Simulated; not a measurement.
Input and command of a plane-wave DFT calculation:

```yaml
crystal:
  lattice:
    - [3.93603295, 0.0, 0.0]
    - [0.0, 3.93603295, 0.0]
    - [0.0, 0.0, 3.93603295]
  atoms:
    - { symbol: Mg, position: [0.0, 0.0, 0.0] }
    - { symbol: Pd, position: [0.0, 0.5, 0.5] }
    - { symbol: Pd, position: [0.5, 0.5, 0.0] }
    - { symbol: Pd, position: [0.5, 0.0, 0.5] }
basis:
  ecutwfc: 420
kpoints:
  mp_grid: { grid: [4, 4, 4] }
hamiltonian:
  xc: pbe
scf:
  occupations: { method: gaussian, width: 0.1 }
  lower_state_search: "off"
output:
  forces: true
  stress: true
  eigenvalues: true
```

```bash
dft run input.yaml --threads 1 --pin off --max-ram 2560MiB --backend cpu --events-out ev --progress --plain --runs-dir out
```

Processor: Arm Neoverse V2, 1 thread, on a host shared with other jobs.

Q: Estimate time, memory and problem size.

A: About 1.3 s on 1 thread of Arm Neoverse V2, on a shared host, peak memory 0.29 GiB. It solves 39 bands at 10 k points (the mesh reduced by the symmetry that the task leaves, which can be less than the crystal's) with about 1213 plane waves, in 6 SCF iterations.
